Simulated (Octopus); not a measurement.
# SiRu (Pm-3m) in Octopus: equation of state, part 2 of 2

Octopus 16.4. Earlier steps stand in the parts before.

**3. Equation of state, PBEsol, 12.15 Å³/atom (volume scaled by 0.98)**

inp reads:

```
CalculationMode = gs
UnitsOutput = eV_Angstrom
PeriodicDimensions = 3
ExperimentalFeatures = yes
PseudopotentialSet = pseudodojo_pbesol
%LatticeParameters
 1*angstrom | 1*angstrom | 1*angstrom
%
%LatticeVectors
 2.8965521778 | 0 | 0
 0 | 2.8965521778 | 0
 0 | 0 | 2.8965521778
%
%ReducedCoordinates
 "Ru" | 0 | 0 | 0
 "Si" | 0.5 | 0.5 | 0.5
%
%Spacing
 0.11586209*angstrom | 0.11586209*angstrom | 0.11586209*angstrom
%
DerivativesOrder = 8
%KPointsGrid
 9 | 9 | 9
%
KPointsUseSymmetries = yes
XCFunctional = gga_x_pbe_sol + gga_c_pbe_sol
SmearingFunction = fermi_dirac
Smearing = 0.05*eV
ExtraStates = 8
Eigensolver = chebyshev_filter
ConvRelDens = 3e-7
MaximumIter = 120
```

Potentials or basis: pseudodojo_pbesol (PseudoDojo 0.4, PBEsol).

Command:

```bash
> OMP_NUM_THREADS=1 octopus > out.log
```

out.log:

```text
Running octopus

[... 13 lines left out ...]

Input: [AllElectronType = no]
Input: [PseudopotentialSet = pseudodojo_pbesol]
Reading Coordinates from ReducedCoordinates block

****************************** Species *******************************
  Species 'Ru'
    type             : pseudopotential
    file             : 'Ru.upf'
    file format      : UPF2
    valence charge   : 16.0
    atomic number    :  44
    form on file     : kleinman-bylander
    lmax             : 2
    llocal           : -1
    projectors per l : 2
    total projectors : 6
    application form : kleinman-bylander
    orbitals         : 10
    bound orbitals   : 10

  Species 'Si'
    type             : pseudopotential
    file             : 'Si.upf'
    file format      : UPF2
    valence charge   : 4.0
    atomic number    :  14
    form on file     : kleinman-bylander
    lmax             : 2
    llocal           : -1
    projectors per l : 2
    total projectors : 6
    application form : kleinman-bylander
    orbitals         :  4
    bound orbitals   :  4

**********************************************************************

***************************** Symmetries *****************************
Space group No.  221
International: Pm-3m
Schoenflies: Oh^1
Info: The system has    48 symmorphic symmetries that can be used.
  Index                Rotation matrix                      Fractional translations
    1 :     1   0   0     0   1   0     0   0   1      0.000000    0.000000    0.000000
    2 :    -1   0   0     0  -1   0     0   0  -1      0.000000    0.000000    0.000000
    3 :     0   1   0    -1   0   0     0   0   1      0.000000    0.000000    0.000000
    4 :     0  -1   0     1   0   0     0   0  -1      0.000000    0.000000    0.000000
    5 :    -1   0   0     0  -1   0     0   0   1      0.000000    0.000000    0.000000
    6 :     1   0   0     0   1   0     0   0  -1      0.000000    0.000000    0.000000
[... 40 lines left out ...]
   47 :     1   0   0     0   0   1     0  -1   0      0.000000    0.000000    0.000000
   48 :    -1   0   0     0   0  -1     0   1   0      0.000000    0.000000    0.000000
Info: The system also has     0 nonsymmorphic symmetries (not used for electrons).
**********************************************************************

Input: [CurvMethod = curv_affine]
Input: [DerivativesStencil = stencil_star]

****************************** Lattice *******************************
  Lattice Vectors [A]
    2.896552    0.000000    0.000000
    0.000000    2.896552    0.000000
    0.000000    0.000000    2.896552
[... 177 lines left out ...]
   8   --    12.440313       2.000000
   9   --    12.440313       2.000000
  10   --    12.440313       2.000000
  11   --    15.289372       2.000000
  12   --    15.289372       2.000000
  13   --    15.289372       2.000000
  14   --    29.686602       0.000000
#k =       2, k = (  0.111111,  0.000000,  0.000000)
   1   --   -58.951495       2.000000
   2   --   -29.112580       2.000000
   3   --   -29.112580       2.000000
   4   --   -29.077806       2.000000
   5   --    -0.938748       2.000000
   6   --     8.219361       2.000000
   7   --     8.378640       2.000000
   8   --    12.395061       2.000000
   9   --    12.395061       2.000000
  10   --    12.657666       2.000000
  11   --    15.319351       2.000000
  12   --    15.945400       2.000000
  13   --    15.945400       2.000000
  14   --    30.224533       0.000000
[... 33 further k-points ...]
Fermi energy =    18.966699 eV
Generating random wavefunctions for states       15 and above
Orthogonalizing wavefunctions.
Info: Ground-state restart information will be written to 'restart/gs'.
Info: SCF using complex wavefunctions.
Info: Starting SCF iteration.

** Warning:
**   Symmetrization discrepancy ratio (scalar) =  6.52354E-02

*********************** SCF CYCLE ITER #    1 ************************
 etot  = -2.80578699E+03 abs_ev   =  6.23E+01 rel_ev   =  3.12E-01
 ediff =        1.03E+02 abs_dens =  1.38E+00 rel_dens =  6.89E-02
Matrix vector products: 875
Converged eigenvectors: 0

#  State  KPoint  Eigenvalue [eV]  Occupation    Error
      1       1      -59.002477    2.000000   ( 1.4E-06)
      1       2      -58.999250    2.000000   ( 6.0E-05)
      1       3      -58.996036    2.000000   ( 8.4E-05)
      1       4      -58.992834    2.000000   ( 9.8E-05)
      1       5      -58.991071    2.000000   ( 1.1E-04)
      1       6      -58.987888    2.000000   ( 7.7E-05)
      1       7      -58.984715    2.000000   ( 1.6E-04)
      1       9      -58.981752    2.000000   ( 1.9E-04)
[... 23 lines left out ...]
     18      25       35.350824    0.000000   ( 1.5E-01)
     18      21       35.714800    0.000000   ( 2.3E-01)
     18      12       35.940155    0.000000   ( 3.7E-01)
     18      34       37.143765    0.000000   ( 2.9E-01)
     18      28       37.501847    0.000000   ( 3.3E-01)
     18      33       37.583513    0.000000   ( 3.5E-01)
     18      18       37.863843    0.000000   ( 3.3E-01)
     18      35       38.890264    0.000000   ( 2.3E-01)

Density of states:

---------------------%------------------------------------------------
---------------------%------------------------------------------------
---------------------%------------------------------------------------
---------------------%------------------------------------------------
---------------------%------------------------------------------------
---------------------%---------------------------%--------------------
---------------------%---------------------------%--------------------
%--------------------%------------------------%%%%--%-----------------
%--------------------%---------------------%--%%%%%-%%-%%--%%%%-------
%--------------------%--------------------%%%%%%%%%%%%%%%%%%%%%%%%%---
                                                   ^

Fermi energy =    12.983730 eV

**********************************************************************

*********************** SCF CYCLE ITER #    2 ************************
 etot  = -2.86208146E+03 abs_ev   =  1.83E+01 rel_ev   =  8.39E-02
 ediff =        2.07E+00 abs_dens =  6.49E-01 rel_dens =  3.25E-02
Matrix vector products: 875
Converged eigenvectors: 0
[... 199 lines left out ...]
*********************** SCF CYCLE ITER #   19 ************************
 etot  = -2.86557119E+03 abs_ev   =  5.61E-05 rel_ev   =  2.53E-07
 ediff =        5.36E-06 abs_dens =  1.35E-06 rel_dens =  6.74E-08
Matrix vector products: 875
Converged eigenvectors: 116

#  State  KPoint  Eigenvalue [eV]  Occupation    Error
      1       1      -60.937838    2.000000   ( 1.2E-08)
      1       2      -60.934922    2.000000   ( 1.3E-08)
      1       3      -60.932017    2.000000   ( 1.3E-08)
      1       4      -60.929121    2.000000   ( 1.4E-08)
      1       5      -60.927531    2.000000   ( 1.4E-08)
      1       6      -60.924651    2.000000   ( 1.4E-08)
      1       7      -60.921780    2.000000   ( 1.4E-08)
      1       9      -60.919111    2.000000   ( 1.4E-08)
[... 23 lines left out ...]
     18      27       29.849312    0.000000   ( 2.2E-02)
     18      31       29.857170    0.000000   ( 3.2E-02)
     18      32       30.209888    0.000000   ( 3.6E-02)
     18      29       30.491711    0.000000   ( 3.4E-02)
     17       1       31.069894    0.000000   ( 1.6E-02)
     18       1       31.285766    0.000000   ( 3.8E-02)
     18      34       31.424006    0.000000   ( 4.2E-02)
     18      35       34.092707    0.000000   ( 2.7E-02)

Density of states:

----------------------%-----------------------------------------------
----------------------%-----------------------------------------------
----------------------%-----------------------------------------------
----------------------%-----------------------------------------------
----------------------%-----------------------------------------------
----------------------%----------------------------%------------------
----------------------%----------------------------%------------------
%---------------------%--------------------------%%%%-%---%-----------
%---------------------%-----------------------%-%%%%%-%%%%%%%%%%%%----
%---------------------%----------------------%%%%%%%%%%%%%%%%%%%%%%---
                                                     ^

Fermi energy =    12.012301 eV

**********************************************************************

Info: SCF converged in   19 iterations

** Warning:
**   Some of the states are not fully converged!

Info: Number of matrix-vector products:      16625
Info: Finished writing information to 'restart/gs'.

Octopus emitted 23 warnings.
```

It took 2.3 min on 1 thread of Intel Xeon 6975P-C (Granite Rapids), shared host; peak memory 0.59 GiB.

Results:

```yaml
Free_energy: -2865.5744 eV
Band_gap_on_the_k_mesh: none (metal or under the smearing width)
```

**4. Equation of state, PBEsol, 12.65 Å³/atom (volume scaled by 1.02)**

Edit inp of step 3 so:

```diff
@@ -9,5 +9,5 @@
 %LatticeVectors
- 2.8965521778 | 0 | 0
- 0 | 2.8965521778 | 0
- 0 | 0 | 2.8965521778
+ 2.9354367128 | 0 | 0
+ 0 | 2.9354367128 | 0
+ 0 | 0 | 2.9354367128
 %
@@ -18,3 +18,3 @@
 %Spacing
- 0.11586209*angstrom | 0.11586209*angstrom | 0.11586209*angstrom
+ 0.11741747*angstrom | 0.11741747*angstrom | 0.11741747*angstrom
 %
@@ -32 +32,6 @@
 MaximumIter = 120
+%Output
+ density | cube
+ elf | cube
+ potential | cube
+%
```

Command:

```bash
> OMP_NUM_THREADS=1 octopus > out.log
```

Run time: 2.3 min. Hardware: 1 thread of Intel Xeon 6975P-C (Granite Rapids), shared host; peak memory 0.59 GiB.

It converged, with:

| Item | Value |
| --- | --- |
| Free energy | -2865.5686 eV |
| Band gap on the k mesh | none (metal or under the smearing width) |

**5. Equation of state, PBEsol, 11.90 Å³/atom (volume scaled by 0.96)**

Edit inp of step 4 so:

```diff
@@ -9,5 +9,5 @@
 %LatticeVectors
- 2.9354367128 | 0 | 0
- 0 | 2.9354367128 | 0
- 0 | 0 | 2.9354367128
+ 2.8767121567 | 0 | 0
+ 0 | 2.8767121567 | 0
+ 0 | 0 | 2.8767121567
 %
@@ -18,3 +18,3 @@
 %Spacing
- 0.11741747*angstrom | 0.11741747*angstrom | 0.11741747*angstrom
+ 0.11506849*angstrom | 0.11506849*angstrom | 0.11506849*angstrom
 %
@@ -32,6 +32 @@
 MaximumIter = 120
-%Output
- density | cube
- elf | cube
- potential | cube
-%
```

Command:

```bash
> OMP_NUM_THREADS=1 octopus > out.log
```

Wall time 1.9 min (1 thread of Intel Xeon 6975P-C (Granite Rapids), shared host); peak memory 0.59 GiB.

Results (log left out):

```yaml
Free_energy: -2865.5495 eV
Band_gap_on_the_k_mesh: none (metal or under the smearing width)
```

**6. Equation of state, PBEsol, 12.89 Å³/atom (volume scaled by 1.04)**

Edit inp of step 5 so:

```diff
@@ -9,5 +9,5 @@
 %LatticeVectors
- 2.8767121567 | 0 | 0
- 0 | 2.8767121567 | 0
- 0 | 0 | 2.8767121567
+ 2.9544985242 | 0 | 0
+ 0 | 2.9544985242 | 0
+ 0 | 0 | 2.9544985242
 %
@@ -18,3 +18,3 @@
 %Spacing
- 0.11506849*angstrom | 0.11506849*angstrom | 0.11506849*angstrom
+ 0.11817994*angstrom | 0.11817994*angstrom | 0.11817994*angstrom
 %
```

Potentials or basis: pseudodojo_pbesol (PseudoDojo 0.4, PBEsol).

Command:

```bash
> OMP_NUM_THREADS=1 octopus > out.log
```

Run time: 2.2 min. Hardware: 1 thread of Intel Xeon 6975P-C (Granite Rapids), shared host; peak memory 0.59 GiB.

It converged, with:

```yaml
Free_energy: -2865.5422 eV
Band_gap_on_the_k_mesh: none (metal or under the smearing width)
```

**7. Equation of state, PBEsol, 11.66 Å³/atom (volume scaled by 0.94)**

Edit inp of step 6 so:

```diff
@@ -9,5 +9,5 @@
 %LatticeVectors
- 2.9544985242 | 0 | 0
- 0 | 2.9544985242 | 0
- 0 | 0 | 2.9544985242
+ 2.8565946303 | 0 | 0
+ 0 | 2.8565946303 | 0
+ 0 | 0 | 2.8565946303
 %
@@ -18,3 +18,3 @@
 %Spacing
- 0.11817994*angstrom | 0.11817994*angstrom | 0.11817994*angstrom
+ 0.11426379*angstrom | 0.11426379*angstrom | 0.11426379*angstrom
 %
@@ -32 +32,6 @@
 MaximumIter = 120
+%Output
+ density | cube
+ elf | cube
+ potential | cube
+%
```

Command:

```bash
> OMP_NUM_THREADS=1 octopus > out.log
```

It took 2.1 min on 1 thread of Intel Xeon 6975P-C (Granite Rapids), shared host; peak memory 0.59 GiB.

It converged, with:

```
Free energy            : -2865.5043 eV
Band gap on the k mesh : none (metal or under the smearing width)
```

**8. Equation of state, PBEsol, 13.14 Å³/atom (volume scaled by 1.06)**

Edit inp of step 7 so:

```diff
@@ -9,5 +9,5 @@
 %LatticeVectors
- 2.8565946303 | 0 | 0
- 0 | 2.8565946303 | 0
- 0 | 0 | 2.8565946303
+ 2.9733174935 | 0 | 0
+ 0 | 2.9733174935 | 0
+ 0 | 0 | 2.9733174935
 %
@@ -18,3 +18,3 @@
 %Spacing
- 0.11426379*angstrom | 0.11426379*angstrom | 0.11426379*angstrom
+ 0.11893270*angstrom | 0.11893270*angstrom | 0.11893270*angstrom
 %
@@ -32,6 +32 @@
 MaximumIter = 120
-%Output
- density | cube
- elf | cube
- potential | cube
-%
```

Command:

```bash
> OMP_NUM_THREADS=1 octopus > out.log
```

It took 2.2 min on 1 thread of Intel Xeon 6975P-C (Granite Rapids), shared host; peak memory 0.59 GiB.

Results (log left out):

```yaml
Free_energy: -2865.5033 eV
Band_gap_on_the_k_mesh: none (metal or under the smearing width)
```

**9. Equation of state, PBEsol**

Potentials or basis: pseudodojo_pbesol (PseudoDojo 0.4, PBEsol).

This step only gathers the single runs of the series.

Results:

* Equilibrium volume: 12.35 Å³/atom
* Bulk modulus: 276 GPa
* Pressure derivative of the bulk modulus: 4.9 (rough: it moves with the points fitted)

Energy against volume, from the lowest point:
| volume (Å³/atom) | energy (meV/atom) |
| --- | --- |
| 11.655 | 38.09 |
| 11.903 | 15.45 |
| 12.151 | 3.02 |
| 12.399 | 0.00 |
| 12.647 | 5.90 |
| 12.895 | 19.11 |
| 13.143 | 38.57 |

Caveat: the number of grid points is fixed, so the spacing changes with the cell, which shifts volumes and moduli.
